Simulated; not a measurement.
# Compressing GaAs: a fit and a missing row

GaAs, P6_3mc, a = 3.993 Å, c = 6.588 Å. This isn't the usual stable structure of the compound. The program: r2SCAN, PAW, 500 eV, Γ-centred 12×12×4 mesh on 4 atoms, Gaussian smearing 0.02 eV; no spin polarisation. Shape and atoms are relaxed at each volume; pressure is positive in compression.

```
V (Å³/atom) P (GPa)
     20.017    12.30
     20.699     8.42
     21.382        ?
     22.064     2.35
     22.747     0.00
     23.429    -1.99
     24.111    -3.66
     25.021    -5.50
```

Problem. Take V0 = 22.747 Å³/atom, fit the third-order Birch–Murnaghan form to the other rows, and predict the missing pressure.

Solution. With the Eulerian strain f = ½[(V0/V)^(2/3) − 1] and y = P/[3f(1 + 2f)^(5/2)], the form is the line y = B0 + 1.5 B0 (B0′ − 4) f. Rows (f, y): 0.04449, 74.5; 0.03246, 73.9; 0.01027, 72.5; -0.00975, 71.5; -0.01904, 70.6; -0.03077, 69.8. Means f = 0.004610, y = 72.133; Σ(Δf)² = 0.004415, ΣΔfΔy = 0.2736; the slope is their ratio. y = 71.85 + 61.96 f GPa, so B0 = 71.8 GPa and B0′ = 4 + 2 × (61.96)/(3 × 71.85) = 4.57. At V = 21.382, f = 0.02106, y = 73.15 and P = 5.12 GPa. The run gave 5.13 GPa, so the fit is 0.01 GPa too low, within the rms miss on the fitted rows (0.01 GPa).

Wall times with 4 atoms in the input, where recorded: r2SCAN fixed-volume relaxation (7 runs), 37 to 98 s each; r2SCAN cell relaxation, 97 s. They ran on one thread of Intel Xeon Platinum 8259CL (Skylake/Cascade Lake) or Intel Xeon Platinum 8581C (Emerald Rapids). The times give a sense of scale, and aren't a controlled comparison. The hosts were shared, so the times are rough. The program was a development build.
